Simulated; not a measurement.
# InSe (R3m): notebook

Aim: see how the results for InSe move with the level of theory and the settings. Levels: PBEsol+D3(BJ)+ATM, r2SCAN. Tasks: band structure, density of states.

Everything below comes from runs of the program. Logs are shortened: lines on timing, memory, paths and dates and some standing lists are left out, and cuts for length are marked.

**Experimental background.**

“The Interaction of Hydrogen with the van der Waals Crystal γ-InSe”, 2020, pmc:7321205 reports, for a bulk crystal of InSe at 300 K: band gap 1.25 eV.

The runs below are set against these values where they give the same quantity.

### 1 The structure

It takes space group R3m (No. 160, trigonal). The conventional cell has a = 4.000 Å, b = 4.000 Å, c = 25.320 Å, α = 90.00°, β = 90.00°, γ = 120.00°. In (site symmetry 3m) has 3 Se at 2.63 Å and 1 In at 2.82 Å as nearest neighbours. In (site symmetry 3m) is surrounded by 3 Se at 2.64 Å and 1 In at 2.82 Å. Se (site symmetry 3m) is surrounded by 3 In at 2.63 Å. Around Se (site symmetry 3m) lie 3 In at 2.64 Å.

### 2 Band structure, PBEsol+D3(BJ)+ATM, collinear spin, program default start, total moment locked (volume scaled by 1.25)

Contents of input.yaml:

```yaml
crystal:
  lattice: { a: 9.42592466, b: 9.42592466, c: 9.42592466, alpha: 26.425181803, beta: 26.425181803, gamma: 26.4251818023 }
  atoms:
    - { symbol: In, position: [0.8886, 0.8886, 0.8886] }
    - { symbol: In, position: [0.0, 0.0, 0.0] }
    - { symbol: Se, position: [0.1719, 0.1719, 0.1719] }
    - { symbol: Se, position: [0.3835, 0.3835, 0.3835] }
kpoints:
  mp_grid: { grid: [8, 8, 8] }
  band_path:
    path:
      - [0.0, 0.0, 0.0]
      - [0.5, 0.0, 0.0]
      - [0.5, 0.1791451724, -0.1791451724]
    npoints: 10
scf:
  occupations: { method: gaussian, width: 0.1 }
  lower_state_search: "off"
hamiltonian:
  xc: pbesol
  dispersion: d3bjatm
  pseudopotentials: { kind: all_electron, datasets: crystal }
magnetization:
  spin_polarized: true
  initial_magnetization: 0.0
  spin_locking: { lock_magnetization: hard }
output:
  forces: true
  stress: true
  eigenvalues: true
  elf: true
  volumetric_format: npy
```

Potentials or basis: all-electron PAW datasets made for the crystal.

Launch:

```
$ dft run input.yaml --threads 2 --pin off --max-ram 6144MiB --backend cpu --events-out ev --progress --plain --runs-dir out
```

Log:

```text
Warning: RAYON_NUM_THREADS=2 ignored (pool sized by the plan → 2); use --threads N
basis.fft_grid_basis auto: the FFT boxes are laid along the combinations [[1, 0, -1], [0, 1, -1], [0, 0, 1]] of the cell's own vectors, 4.309, 4.309 and 9.426 Å long. The dense box has 24×24×48 points. Along the cell's own vectors, as sized, it would have 48×48×48, 4.00 times as many. Of the 6 symmetry operations that the crystal satisfies within crystal.symmetry.tolerance (time reversal apart; of a slab, those that keep its plane) the dense box along the cell's own vectors carries 6, and the one as laid loses 4 of those. basis.fft_grid_basis: typed keeps the cell's own vectors: state it where this run's energies or levels are differenced outside the engine with another run's, or held beside a run that keeps those vectors.
hamiltonian.pseudopotentials.datasets: crystal makes datasets for this crystal and solves the spheres of its atoms anew in each pass: cutoff 240.0 eV, the density's 960.0 eV; for an error of 0.50 meV an atom under PBE, 2.0 meV for the cell; an energy difference from a run of another recipe may be off by several times the error for the cell, under r2SCAN by more, where some 0.1 meV an atom stays at smaller errors; Se in spheres of 1.376 Å, 6 of its electrons in bands; In in spheres of 1.376 Å, 13 of its electrons in bands
Engine: dft, aarch64-unknown-linux-gnu
Pseudopotentials: kind: all_electron
Pseudopotential: In, paw, valence charge 13, recommended cutoff 240 eV (normal), crystal/all_electron/pbesol/scalar/gaussian/In, Koelling and Harmon's equation, gaussian nucleus
Pseudopotential: Se, paw, valence charge 6, recommended cutoff 240 eV (normal), crystal/all_electron/pbesol/scalar/gaussian/Se, Koelling and Harmon's equation, gaussian nucleus
Functional definition: PBEsol
  exchange = pbesol_x
  correlation = pbesol_c
Crystal: 4 atoms, lattice volume = 146.185 Å³
Basis set: ecut = 240 eV, 1247 PW (Γ), FFT grids on a1−a3, a2−a3, a3, exchange–correlation on 48×48×96 points (8 copies of the dense FFT grid, shifted against one another)
Bands: 23, of which v1, the nominal top of the filled ones, is band 19 counted from 1 (18 counted from 0)
Symmetry: 6 space group operations
Space group: R3m (ITA 160), of the structure as read, at distance tolerance 5.3e-5 Å
k-points: 65 of 512 (time reversal used)
Non-local potential: In, projectors of the file, l = 0: 1, l = 1: 1, l = 2: 2
Non-local potential: Se, projectors of the file, l = 0: 1, l = 1: 1
PAW form: soft (Blöchl's): semilocal exchange-correlation on the pseudo side does not see the compensation charge
PAW one-centre angular grid: In, 590 points (default); XC on its mesh's 1869 points in the sphere
PAW one-centre angular grid: Se, 110 points (default); XC on its mesh's 1903 points in the sphere
Initial density: superposition of atomic densities (chi_scale 0.1, normalization cell, long waves kept (reshape's long-wave potential 0.55 eV rms))
Initial wavefunctions: pseudopotential atomic-orbital guess
Functional: x = pbesol(κ = 0.804, μ = 0.12345679012345678), c = pbesol(β = 0.046)
iter 1 solved again at ethr=1.11e-2 eV; its pass at ethr=1.00e-1 eV (dr2=4.22e0 eV) is discarded
SCF iter   1: F=—  HF=-452111.523569 eV  |F-HF|=—  |Δ(HF+E_count)|=         —  Δρ=1.15e-2 (↑1.15e-2 ↓1.15e-2)  dr2=4.09e0  dr2_m=0.00e0  M=0.000 μB ∫|m|=0.000 μB  β_m=0.30  ethr=1.11e-2  ⟨swp⟩=2.6  Hψ=7385  notcnv=0
preconditioner: auto → Kerker (q_TF=auto, 2.180 Å⁻¹)  [metal: Δε(μ)=0.040 eV  Ē_g=12.605 eV  σ=0.100 eV  W_gap=0.21  n_scr=30 (ndim 8)  ℏωp=18.9 eV  f_vac=0.019  D(μ)=0.07/eV (n_scr^D=0)]
spin=Collinear: Kerker preconditioning applied to the charge; magnetization (m = ρ↑ − ρ↓) channel mixes plain (no charge-response kernel on spin).
SCF iter   2: F=—  HF=-452111.258565 eV  |F-HF|=—  |Δ(HF+E_count)|=   2.65e-1  Δρ=8.67e-3 (↑8.67e-3 ↓8.67e-3)  dr2=2.56e0  dr2_m=0.00e0  M=0.000 μB ∫|m|=0.000 μB  β_m=0.65  ethr=1.08e-2  ⟨swp⟩=2.0  Hψ=2990  notcnv=0
preconditioner: auto → Resta (q_TF=auto, 2.180 Å⁻¹)  ε∞=3.3  [insulator: Δε(μ)=0.355 eV  Ē_g=12.546 eV  σ=0.100 eV  W_gap=0.50  n_scr=30 (ndim 8)  ℏωp=18.9 eV  f_vac=0.018  D(μ)=0.07/eV (n_scr^D=0)  ε∞_Penn≈3.3]
spin=Collinear: Resta preconditioning applied to the charge; magnetization (m = ρ↑ − ρ↓) channel mixes plain (no charge-response kernel on spin).
iter 3 solved again at ethr=1.65e-4 eV; its pass at ethr=6.74e-3 eV (dr2=6.28e-2 eV) is discarded
SCF iter   3: F=—  HF=-452110.826154 eV  |F-HF|=—  |Δ(HF+E_count)|=   4.32e-1  Δρ=2.53e-3 (↑2.53e-3 ↓2.53e-3)  dr2=6.34e-2  dr2_m=0.00e0  M=0.000 μB ∫|m|=0.000 μB  β_m=0.82  ethr=1.65e-4  ⟨swp⟩=2.5  Hψ=7016  notcnv=0  defer=9
SCF iter   4: F=—  HF=-452110.822030 eV  |F-HF|=—  |Δ(HF+E_count)|=   4.12e-3  Δρ=7.96e-4 (↑7.96e-4 ↓7.96e-4)  dr2=1.07e-2  dr2_m=0.00e0  M=0.000 μB ∫|m|=0.000 μB  β_m=0.77  ethr=1.65e-4  ⟨swp⟩=3.0  Hψ=3294  notcnv=0  defer=2
SCF iter   5: F=—  HF=-452110.824121 eV  |F-HF|=—  |Δ(HF+E_count)|=   2.09e-3  Δρ=2.89e-4 (↑2.89e-4 ↓2.89e-4)  dr2=1.46e-3  dr2_m=0.00e0  M=0.000 μB ∫|m|=0.000 μB  β_m=0.77  ethr=2.81e-5  ⟨swp⟩=3.1  Hψ=3545  notcnv=0  defer=5
SCF iter   6: F=—  HF=-452110.824688 eV  |F-HF|=—  |Δ(HF+E_count)|=   5.67e-4  Δρ=1.23e-4 (↑1.23e-4 ↓1.23e-4)  dr2=1.61e-4  dr2_m=0.00e0  M=0.000 μB ∫|m|=0.000 μB  β_m=0.89  ethr=3.84e-6  ⟨swp⟩=3.1  Hψ=3071  notcnv=0  defer=5
SCF iter   7: F=—  HF=-452110.825009 eV  |F-HF|=—  |Δ(HF+E_count)|=   3.21e-4  Δρ=3.76e-5 (↑3.76e-5 ↓3.76e-5)  dr2=3.13e-5  dr2_m=0.00e0  M=0.000 μB ∫|m|=0.000 μB  β_m=0.82  ethr=4.25e-7  ⟨swp⟩=3.2  Hψ=3350  notcnv=0  defer=1
SCF iter   8: F=—  HF=-452110.825028 eV  |F-HF|=—  |Δ(HF+E_count)|=   1.92e-5  Δρ=1.27e-5 (↑1.27e-5 ↓1.27e-5)  dr2=1.92e-6  dr2_m=0.00e0  M=0.000 μB ∫|m|=0.000 μB  β_m=0.85  ethr=8.24e-8  ⟨swp⟩=3.0  Hψ=3191  notcnv=0  defer=1
SCF iter   9: F=—  HF=-452110.825033 eV  |F-HF|=—  |Δ(HF+E_count)|=   5.22e-6  Δρ=5.70e-6 (↑5.70e-6 ↓5.70e-6)  dr2=5.46e-7  dr2_m=0.00e0  M=0.000 μB ∫|m|=0.000 μB  β_m=0.83  ethr=5.04e-9  ⟨swp⟩=3.8  Hψ=3334  notcnv=0  defer=1
SCF iter  10: F=-452110.825033 eV  HF=-452110.825033 eV  |F-HF|=4.96e-8  |Δ(HF+E_count)|=   4.80e-7  Δρ=2.26e-6 (↑2.26e-6 ↓2.26e-6)  dr2=6.68e-8  dr2_m=0.00e0  M=0.000 μB ∫|m|=0.000 μB  ethr=1.44e-9  ⟨swp⟩=3.1  Hψ=3157  notcnv=0
SCF 1 converged in 10 iterations: F = -452110.825035 eV  dr2 = 6.68e-8
  Residual-converged pass: ⟨swp⟩=3.5  Hψ=3446  notcnv=0  max |occ|·‖R‖ = 6.5e-6 eV (tolerance 6.7e-6 eV)  dr2=6.85e-8  dr2_m=0.00e0  dr2_onsite=2.23e-8  max |Δocc| = 4.6e-10
NSCF: frozen V_eff on 21 k-points
SCF converged after 10 iterations
Stability checked in part: among states of this total moment the steps that led to this state did not find it unstable. No probe was made; neither looks for a lower state of another moment (fixed_total_moment; see scf.lower_state_search)
Magnetization: 0.0000 μB (19.0000 up, 19.0000 down)
Absolute magnetization: 0.0000 μB (∫|ρ↑−ρ↓|)
Spin contamination: 0.0000 ħ² per cell (⟨S²⟩ above its minimum at these occupations)
Per-site moments (μB) at R_I (Å): [(0.0, 1.170446438765094), (0.0, 1.1711686644532036), (0.0, 1.170446438765094), (0.0, 1.1711686644532036)]
Free energy (F): -452110.825035 eV
Harris-Foulkes:  -452110.825035 eV  (|F-HF|=4.96e-8)
Internal energy: -452110.824652 eV  (E = F + TS)
E sigma→0 (E₀):  -452110.824844 eV
Entropy (-TS):   -0.000383 eV (-0.096 meV/atom)
Past the cutoff: the bands carry plane waves up to 1.75 times it, of which those up to 1.5 times it add -0.000293 eV an atom, each by itself; the spheres take 0.000467 eV an atom off the energy for waves past 1.75 times it
By the cutoff:   a pressure is off by up to 0.006 GPa (1.2 times the spheres' own share and the shells' term, over an atom's volume, and 0.004 GPa: a bound that held against runs at twice the plane waves)
Past the cutoffs: a stress includes 0.0009 GPa for waves and charges beyond them, in addition to the slope of what the spheres take
In the spheres:  the bands' charges fall short by 1.2e-6 e at most (sound up to 1e-3)
Fermi energy:    5.894370 (↑ 5.894370, ↓ 5.894370) eV
--- Per-component energies (eV) ---
  E_band       = -144.014747
  E_kinetic    = 369.203889
  E_local      = -2901.852988  (includes V_loc(G=0)·N_el)
  E_nonlocal   = 539.844915
  E_hartree    = 1335.086445
  E_xc         = -228.319222
  E_vxc        = -276.287212  (∫ρ·V_xc dr)
  E_paw        = -455027.435037  (= ΣΔE_a)
  E_vpaw       = -6556.148048  (= ΣTr[D̂ρ^β])
  E_ewald      = -2207.521209
  E_disp       = -0.885098  (pairwise vdW)
  E_smearing   = -0.000383  (= −TS)
  E_closure    = 6011.053653  (closes the sum)
  Σ components = -452110.825035   (vs F -452110.825035, Δ=0.00e0)
  The terms above E_closure are by the made datasets' own strengths, without shells solved beside the bands.
--- Forces (eV/Å), atoms counted from 1 ---
  atom   1  In    -0.42168283    -0.09900258    -0.05926033
  atom   2  In     0.43992679     0.10328590     0.06182421
  atom   3  Se     1.09372724     0.25678499     0.15370471
  atom   4  Se    -1.11193757    -0.26106041    -0.15626387
  max |Σ_I F_I| component: 3.36e-5 eV/Å
--- Stress (GPa, compression-positive) ---
       -7.551240      -0.041039      -0.024565
       -0.041039      -7.386076      -0.005767
       -0.024565      -0.005767      -7.379893
  P = ⅓ Tr σ = -7.4391 GPa (-74.391 kbar)
--- Band table (eV; the first three rows and the last of 130) ---
  k-point 0 ↑: bands = ["-8.4319", "-8.3325", "-8.3325", "-8.2923", "-8.2923", "-8.2866", "-8.2866", "-8.1935", "-8.1935", "-8.1400", "-6.5771", "-6.3755", "0.4494", "2.5138", "4.8036", "4.8640", "4.8640", "4.9330", "4.9330", "7.0050", "7.5499"]
  k-point 1 ↑: bands = ["-8.4305", "-8.3525", "-8.3313", "-8.3094", "-8.2885", "-8.2872", "-8.2827", "-8.2031", "-8.1941", "-8.1297", "-6.4889", "-6.2984", "0.5099", "2.3440", "4.1217", "4.6118", "4.7290", "4.8176", "5.1249", "7.1915", "8.1291"]
  k-point 2 ↑: bands = ["-8.4330", "-8.3902", "-8.3515", "-8.3299", "-8.2923", "-8.2750", "-8.2715", "-8.2153", "-8.1955", "-8.1127", "-6.2669", "-6.1084", "0.5983", "1.8900", "3.3167", "4.3267", "4.4504", "4.5507", "5.1646", "7.2589", "7.9620"]
  k-point 64 ↓: bands = ["-8.4320", "-8.3326", "-8.3326", "-8.2922", "-8.2922", "-8.2866", "-8.2866", "-8.1935", "-8.1935", "-8.1399", "-6.5352", "-6.4216", "0.5926", "2.1499", "4.8198", "4.8198", "4.9807", "4.9807", "5.8126", "5.8961", "7.7176"]
```

It took 38 s on 2 threads of Arm Neoverse V2, shared host; peak memory 1.2 GiB.

Results:

| Quantity | Value |
| --- | --- |
| Free energy | -452110.8250 eV |
| Largest force | 1.153 eV/Å |
| Absolute moment | 0.00 μB per cell |

Forces on the atoms (eV/Å):
```
In  -0.422 -0.099 -0.059
In   0.440  0.103  0.062
Se   1.094  0.257  0.154
Se  -1.112 -0.261 -0.156
```

Caveat: the total moment is fixed, so each spin has its own Fermi level.

### 3 Density of states, r2SCAN, collinear spin, ferromagnetic start

Contents of input.yaml:

```yaml
crystal:
  lattice: { a: 4.0, b: 4.0, c: 25.32, alpha: 90.0, beta: 90.0, gamma: 120.0 }
  space_group: 160
  setting: { hermann_mauguin: R3m }
  reduce_to_primitive: true
  atoms:
    - { symbol: In, position: [0.0, 0.0, 0.1114], spin: 0.5 }
    - { symbol: In, position: [0.0, 0.0, 0.0], spin: 0.5 }
    - { symbol: Se, position: [0.6666666667, 0.3333333333, 0.1614333333] }
    - { symbol: Se, position: [0.3333333333, 0.6666666667, 0.2831666667] }
kpoints:
  mp_grid: { grid: [8, 8, 8] }
scf:
  occupations: { method: fermi_dirac, width: 0.1 }
hamiltonian:
  xc: r2scan
  pseudopotentials:
    kind: all_electron
    lapw: { basis_error: 0.002, small_component_spin: dirac_moment }
magnetization:
  spin_polarized: true
output:
  forces: true
  stress: true
  eigenvalues: true
  dos: { projected: false, de: 0.1, e_range: [-20, 6] }
```

Potentials or basis: all-electron LAPW, Dirac moment of small components.

Launch:

```
$ dft run input.yaml --threads 2 --pin off --max-ram 6144MiB --backend cpu --events-out ev --progress --plain --runs-dir out
```

Wall time 3.9 min (2 threads of Arm Neoverse V2, shared host); peak memory 1.3 GiB.

The run converged. Its results:

```yaml
Free_energy: -452413.5500 eV
Pressure: 1.1 GPa
Largest_force: 0.237 eV/Å
Band_gap_on_the_k_mesh: 0.88 eV, direct
Net_moment: 0.00 μB per cell
Absolute_moment: 0.00 μB per cell
```

Forces in eV/Å, atoms in the order of the input:
```
In   0.000  0.000 -0.237
In   0.000  0.000  0.221
Se   0.000  0.000  0.029
Se   0.000  0.000 -0.013
```

Stress tensor (GPa, compression positive):
```
1.49 0.00 0.00
0.00 1.49 0.00
0.00 0.00 0.37
```

Levels at points of the mesh, in eV from the valence-band top:
Spin up:
```
              k point  band 43  band 44  band 45  band 46  band 47  band 48
   (0.00, 0.00, 0.00)    -1.37    -1.27    -1.27     2.06     2.59     4.75
  (0.00, 0.00, -0.50)    -2.42    -2.32    -1.71     1.50     2.30     4.01
 (0.00, -0.50, -0.50)    -2.59    -2.13    -1.55     1.51     2.27     3.68
(-0.50, -0.50, -0.50)    -1.20    -1.20     0.00     0.88     2.64     4.67
```
Spin down:
| k point | band 41 | band 42 | band 43 | band 44 | band 45 | band 46 | band 47 | band 48 | band 49 | band 50 |
| --- | --- | --- | --- | --- | --- | --- | --- | --- | --- | --- |
| (0.00, 0.00, 0.00) | -1.50 | -1.37 | -1.37 | -1.27 | -1.27 | 2.06 | 2.59 | 4.75 | 4.75 | 5.65 |
| (0.00, 0.00, -0.50) | -3.55 | -2.43 | -2.42 | -2.32 | -1.71 | 1.50 | 2.30 | 4.01 | 4.37 | 5.13 |
| (0.00, -0.50, -0.50) | -3.30 | -2.72 | -2.59 | -2.13 | -1.55 | 1.51 | 2.27 | 3.68 | 3.99 | 4.73 |
| (-0.50, -0.50, -0.50) | -1.44 | -1.44 | -1.20 | -1.20 | 0.00 | 0.88 | 2.64 | 4.67 | 4.67 | 6.09 |

States per cell in windows of 0.5 eV (zero at the valence-band top; states under -8 eV left out):
```
from (eV)    up  down
     -8.0  0.00  0.00
     -7.5  0.00  0.00
     -7.0  0.00  0.00
     -6.5  0.94  0.94
     -6.0  0.35  0.35
     -5.5  0.31  0.31
     -5.0  0.17  0.17
     -4.5  0.18  0.18
     -4.0  0.60  0.60
     -3.5  0.57  0.57
     -3.0  0.98  0.98
     -2.5  1.19  1.19
     -2.0  0.81  0.81
     -1.5  0.54  0.54
     -1.0  0.27  0.27
     -0.5  0.08  0.08
      0.0  0.00  0.00
      0.5  0.00  0.00
      1.0  0.00  0.00
      1.5  0.16  0.16
      2.0  0.94  0.94
      2.5  0.70  0.70
      3.0  0.20  0.20
      3.5  0.23  0.23
      4.0  0.89  0.89
      4.5  1.14  1.14
      5.0  0.58  0.58
      5.5  0.17  0.17
```

Caveat: spin-orbit coupling is left out, which moves the levels of the heavy elements; the starting moments weren't kept.

### 4 How close it comes

Step 3. Measured gap of InSe: 1.25 eV (300 K; “The Interaction of Hydrogen with the van der Waals Crystal γ-InSe”, 2020, pmc:7321205). This calculation gives 0.88 eV (-0.37 eV). Spin-orbit coupling on In, Se is left out. The value is that of r2SCAN on a finite k mesh, which can miss the band edges, without temperature or zero-point motion.
